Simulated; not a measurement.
# LaTe (Fm-3m): a series of runs, part 2 of 2

The steps go on from the part before.

## (4) Single point, PBE

input.yaml

```yaml
crystal:
  lattice:
    - [0.0, 3.218, 3.218]
    - [3.218, 0.0, 3.218]
    - [3.218, 3.218, 0.0]
  atoms:
    - { symbol: La, position: [0.0, 0.0, 0.0] }
    - { symbol: Te, position: [0.5, 0.5, 0.5] }
kpoints:
  mp_grid: { grid: [3, 3, 3] }
scf:
  occupations: { method: fermi_dirac, width: 0.06 }
hamiltonian:
  xc: pbe
  pseudopotentials: { kind: all_electron, lapw: { basis_error: 0.004 } }
output:
  forces: true
  stress: true
  eigenvalues: true
```

Potentials or basis: all-electron LAPW, scalar-relativistic.

Command:

```
$ dft run input.yaml --threads 2 --pin off --max-ram 6144MiB --backend cpu --events-out ev --progress --plain --runs-dir out
```

The program printed:

```text
Warning: RAYON_NUM_THREADS=2 ignored (pool sized by the plan → 2); use --threads N
LAPW: plane waves up to 6.005 Å⁻¹, error target 4.0e-3 eV per atom; small_component_spin mean_spin; Te in spheres of 1.617 Å, 24 of its electrons in bands, Dirac shells []; La in spheres of 1.601 Å, 29 of its electrons in bands, Dirac shells [] (how accurate: hamiltonian.pseudopotentials.lapw.basis_error, Limitations)
Engine: dft, aarch64-unknown-linux-gnu
Pseudopotentials: kind: all_electron
Pseudopotential: La, LAPW, valence charge 29, lapw/all_electron/scalar/gaussian/La, Koelling and Harmon's equation, gaussian nucleus
Pseudopotential: Te, LAPW, valence charge 24, lapw/all_electron/scalar/gaussian/Te, Koelling and Harmon's equation, gaussian nucleus
Functional definition: PBE
  parameter kappa = 0.804
  parameter beta = 0.06672455060314922
  exchange = pbe_x(kappa = kappa, mu = beta*pi^2/3)
  correlation = pbe_c(beta = beta)
Crystal: 2 atoms, lattice volume = 66.648 Å³
Basis set: ecut = 137.39293528789648 eV, 259 PW (Γ), exchange–correlation at level 2
Bands: 32, of which v1, the nominal top of the filled ones, is band 27 counted from 1 (26 counted from 0)
Symmetry: 48 space group operations
Space group: Fm-3m (ITA 225), of the structure as read, at distance tolerance 4.1e-5 Å
k-points: 4 of 27
Non-local potential: La, projectors of the file, none
Non-local potential: Te, projectors of the file, none
Initial density: superposition of atomic densities (chi_scale 0.1, normalization cell, long waves kept (reshape's long-wave potential 0.00 eV rms))
Initial wavefunctions: plane waves of lowest kinetic energy (no species holds an atomic orbital)
Functional: x = pbe(κ = 0.804, μ = 0.2195149727645171), c = pbe(β = 0.06672455060314922)
iter 1 solved again at ethr=1.84e-4 eV; its pass at ethr=1.00e-1 eV (dr2=9.75e-2 eV) is discarded
SCF iter   1: F=—  HF=-415995.707383 eV  |F-HF|=—  |Δ(HF+E_count)|=         —  Δρ=8.86e-3  dr2=9.75e-2  ethr=1.84e-4  ⟨swp⟩=3.0  Hψ=832  notcnv=0
preconditioner: auto → Kerker (q_TF=auto, 2.626 Å⁻¹)  [metal: Δε(μ)=0.135 eV  Ē_g=11.049 eV  σ=0.060 eV  W_gap=0.48  n_scr=14 (ndim 8)  ℏωp=17.6 eV  f_vac=0.000  D(μ)=4.59/eV (n_scr^D=58)]
SCF iter   2: F=—  HF=-415995.695315 eV  |F-HF|=—  |Δ(HF+E_count)|=   1.21e-2  Δρ=8.17e-3  dr2=1.08e-1  ethr=1.84e-4  ⟨swp⟩=3.0  Hψ=447  notcnv=0
preconditioner: auto → none  [insulator: Δε(μ)=0.253 eV  Ē_g=11.493 eV  σ=0.060 eV  W_gap=0.61  n_scr=14 (ndim 8)  ℏωp=17.6 eV  f_vac=0.000  D(μ)=3.77/eV (n_scr^D=26)  ε∞_Penn≈3.3]
iter 3 solved again at ethr=1.64e-5 eV; its pass at ethr=1.84e-4 eV (dr2=8.70e-3 eV) is discarded
SCF iter   3: F=—  HF=-415995.675225 eV  |F-HF|=—  |Δ(HF+E_count)|=   2.01e-2  Δρ=2.81e-3  dr2=8.69e-3  ethr=1.64e-5  ⟨swp⟩=2.0  Hψ=706  notcnv=0
SCF iter   4: F=—  HF=-415995.676019 eV  |F-HF|=—  |Δ(HF+E_count)|=   7.94e-4  Δρ=1.48e-3  dr2=2.67e-3  ethr=1.64e-5  ⟨swp⟩=2.2  Hψ=423  notcnv=0
SCF iter   5: F=—  HF=-415995.676249 eV  |F-HF|=—  |Δ(HF+E_count)|=   2.30e-4  Δρ=3.27e-4  dr2=1.15e-4  ethr=5.03e-6  ⟨swp⟩=2.5  Hψ=422  notcnv=0
SCF iter   6: F=—  HF=-415995.676256 eV  |F-HF|=—  |Δ(HF+E_count)|=   7.34e-6  Δρ=5.18e-5  dr2=2.60e-6  ethr=2.17e-7  ⟨swp⟩=3.0  Hψ=432  notcnv=0
SCF iter   7: F=—  HF=-415995.676246 eV  |F-HF|=—  |Δ(HF+E_count)|=   1.06e-5  Δρ=6.06e-6  dr2=1.57e-8  ethr=4.91e-9  ⟨swp⟩=3.0  Hψ=440  notcnv=0
SCF iter   8: F=-415995.676246 eV  HF=-415995.676246 eV  |F-HF|=5.18e-9  |Δ(HF+E_count)|=   1.34e-8  Δρ=1.09e-6  dr2=8.02e-10  ethr=2.96e-11  ⟨swp⟩=3.0  Hψ=447  notcnv=0
SCF 1 converged in 8 iterations: F = -415995.676246 eV  dr2 = 8.02e-10
SCF converged after 8 iterations
Free energy (F): -415995.676246 eV
Harris-Foulkes:  -415995.676246 eV  (|F-HF|=5.18e-9)
Internal energy: -415995.634006 eV  (E = F + TS)
E sigma→0 (E₀):  -415995.655126 eV
Entropy (-TS):   -0.042240 eV (-21.120 meV/atom)
Fermi energy:    14.455249 eV
--- Per-component energies (eV) ---
  E_band       = -3473.861760
  E_kinetic    = 442087.732939
  E_xc         = -10343.819173
  E_electrostatic = -847739.547772  (all electrons and nuclei)
  E_smearing   = -0.042240  (= −TS)
  E_closure    = 0.000000  (closes the sum)
  E_atoms      = -415984.592208  (free atoms, spherical and without spin; not in F)
  Σ components = -415995.676246   (vs F -415995.676246, Δ=0.00e0)
  Basis errors (estimates in eV, not in F): energy 1.4e-3 per atom: plane waves 1.4e-3 (7.7e-4 summed), levels above the bands 2.5e-11, relativity 9.9e-8, radial functions 4.9e-5, core shells 9.2e-11; eigenvalues (radial functions only) 4.6e-6; not estimated: angular momenta, meshes, grids; target (lapw.basis_error) 4.0e-3; muffin-tin radii Te 1.617 Å, La 1.601 Å
--- Forces (eV/Å), atoms counted from 1 ---
  atom   1  La    -0.00000000     0.00000000     0.00000000
  atom   2  Te     0.00000000    -0.00000000    -0.00000000
  max |Σ_I F_I| component: 9.86e-31 eV/Å
--- Stress (GPa, compression-positive) ---
        1.824006       0.000000      -0.000000
        0.000000       1.824006      -0.000000
       -0.000000      -0.000000       1.824006
  P = ⅓ Tr σ = 1.8240 GPa (18.240 kbar)
--- Band table (eV) ---
  k-point 0: bands = ["-245.7995", "-179.3916", "-179.3916", "-179.3916", "-145.7747", "-95.8155", "-95.8155", "-95.8155", "-83.4001", "-83.4001", "-83.4001", "-83.3956", "-83.3956", "-23.1745", "-23.1745", "-23.1514", "-23.1514", "-23.1514", "-19.1630", "-2.8349", "-2.8349", "-2.8349", "1.9308", "11.9413", "11.9413", "11.9413", "14.2520", "14.2520", "14.2520", "14.9131", "14.9131", "15.3227"]
  k-point 1: bands = ["-245.7995", "-179.3916", "-179.3916", "-179.3916", "-145.7747", "-95.8155", "-95.8155", "-95.8155", "-83.4001", "-83.4000", "-83.4000", "-83.3956", "-83.3956", "-23.1747", "-23.1747", "-23.1512", "-23.1510", "-23.1510", "-19.1460", "-3.2060", "-2.8434", "-2.8434", "2.7467", "9.5715", "10.6350", "10.6350", "14.6535", "15.1935", "15.1935", "15.6071", "15.6071", "15.7004"]
  k-point 2: bands = ["-245.7995", "-179.3916", "-179.3916", "-179.3916", "-145.7747", "-95.8155", "-95.8155", "-95.8155", "-83.4000", "-83.4000", "-83.4000", "-83.3956", "-83.3956", "-23.1765", "-23.1741", "-23.1515", "-23.1506", "-23.1506", "-19.1377", "-3.0923", "-2.9220", "-2.9220", "2.4062", "9.9936", "11.5102", "11.5102", "12.9376", "15.3839", "15.4822", "15.5242", "15.5242", "15.6990"]
  k-point 3: bands = ["-245.7995", "-179.3916", "-179.3916", "-179.3916", "-145.7747", "-95.8155", "-95.8155", "-95.8155", "-83.4000", "-83.4000", "-83.4000", "-83.3956", "-83.3956", "-23.1762", "-23.1745", "-23.1511", "-23.1507", "-23.1506", "-19.1320", "-3.1313", "-3.0422", "-2.8883", "2.6770", "9.8579", "10.6691", "10.6877", "14.4899", "15.2875", "15.3739", "15.5353", "15.6225", "15.7314"]
```

It took 1.2 s on 2 threads of Arm Neoverse V1, shared host; peak memory 0.22 GiB.

Results:

* Free energy: -415995.6762 eV
* Pressure: 1.8 GPa
* Band gap on the k mesh: none (metal or under the smearing width)

Levels at points of the mesh, in eV from the Fermi level:
| k point | band 23 | band 24 | band 25 | band 26 | band 27 | band 28 | band 29 | band 30 |
| --- | --- | --- | --- | --- | --- | --- | --- | --- |
| (0.00, 0.00, 0.00) | -12.52 | -2.51 | -2.51 | -2.51 | -0.20 | -0.20 | -0.20 | 0.46 |

Caveat: the k mesh is coarse (spacing up to 0.56 Å⁻¹), so the values aren't converged; the k mesh is thin for a metal, which can move the energy by tens of meV per atom.

## (5) Single point, PBE

input.yaml

```yaml
crystal:
  lattice:
    - [0.0, 3.218, 3.218]
    - [3.218, 0.0, 3.218]
    - [3.218, 3.218, 0.0]
  atoms:
    - { symbol: La, position: [0.0, 0.0, 0.0] }
    - { symbol: Te, position: [0.5, 0.5, 0.5] }
kpoints:
  mp_grid: { grid: [7, 7, 7] }
scf:
  occupations: { method: gaussian, width: 0.018 }
hamiltonian:
  xc: pbe
  pseudopotentials: { kind: all_electron, lapw: { basis_error: 0.001 } }
output:
  forces: true
  stress: true
  eigenvalues: true
```

Command:

```
$ dft run input.yaml --threads 2 --pin off --max-ram 6144MiB --backend cpu --events-out ev --progress --plain --runs-dir out
```

Run time: 3.2 s. Hardware: 2 threads of Arm Neoverse V1, shared host; peak memory 0.28 GiB.

It converged, with:

* Free energy: -415995.7337 eV
* Pressure: 1.4 GPa
* Band gap on the k mesh: none (metal or under the smearing width)

Levels at points of the mesh, in eV from the Fermi level:
```tsv
k point	band 23	band 24	band 25	band 26	band 27	band 28	band 29	band 30	band 31	band 32
(0.00, 0.00, 0.00)	-12.43	-2.42	-2.42	-2.42	-0.10	-0.10	-0.10	0.55	0.55	0.93
```

Spin-orbit coupling is left out, which matters for the levels of La, Te.

## (6) Single point, PBE

Changes to input.yaml since step 5:

```diff
@@ -11,3 +11,3 @@
 scf:
-  occupations: { method: gaussian, width: 0.018 }
+  occupations: { method: gaussian, width: 0.015 }
 hamiltonian:
```

Potentials or basis: all-electron LAPW, scalar-relativistic.

Command:

```
$ dft run input.yaml --threads 2 --pin off --max-ram 6144MiB --backend cpu --events-out ev --progress --plain --runs-dir out
```

Run time: 3.3 s. Hardware: 2 threads of Arm Neoverse V1, shared host; peak memory 0.28 GiB.

Results (log left out):

```
Free energy            : -415995.7336 eV
Pressure               : 1.4 GPa
Band gap on the k mesh : none (metal or under the smearing width)
```

Levels at points of the mesh, in eV from the Fermi level:
```tsv
k point	band 23	band 24	band 25	band 26	band 27	band 28	band 29	band 30	band 31	band 32
(0.00, 0.00, 0.00)	-12.43	-2.42	-2.42	-2.42	-0.10	-0.10	-0.10	0.55	0.55	0.93
```

The run has no spin-orbit coupling, so splittings on La, Te are missing.

## (7) The runs side by side

| task | level | cell | k mesh | cutoff (eV) | smearing | basis error allowed | mesh quality | gap on the mesh (eV) | pressure (GPa) | relaxed volume (Å³/atom) |
| --- | --- | --- | --- | --- | --- | --- | --- | --- | --- | --- |
| relaxation of cell and atoms | PBEsol+D4 | relaxed | 7 × 7 × 7 | - | fermi-dirac 0.05 eV | 0.001 eV/atom | not flagged | - | 0.0 | 32.03 |
| relaxation of cell and atoms | BLYP+D4 | relaxed | 7 × 7 × 7 | - | fermi-dirac 0.05 eV | 0.001 eV/atom | not flagged | - | 0.0 | 33.95 |
| single point | PBE | as given | 3 × 3 × 3 | 137 | fermi-dirac 0.06 eV | 0.004 eV/atom | coarse | none | 1.8 | - |
| single point | PBE | as given | 7 × 7 × 7 | 163 | gaussian 0.018 eV | 0.001 eV/atom | not flagged | none | 1.4 | - |
| single point | PBE | as given | 7 × 7 × 7 | 163 | gaussian 0.015 eV | 0.001 eV/atom | not flagged | none | 1.4 | - |

Alike in all rows: potentials or basis all-electron LAPW, scalar-relativistic; no spin polarisation.

Caveats: some runs use coarse meshes; the k mesh is thin for a metal, which can move the energy by tens of meV per atom (some runs).

Compare energies only between runs with the same functional and basis.
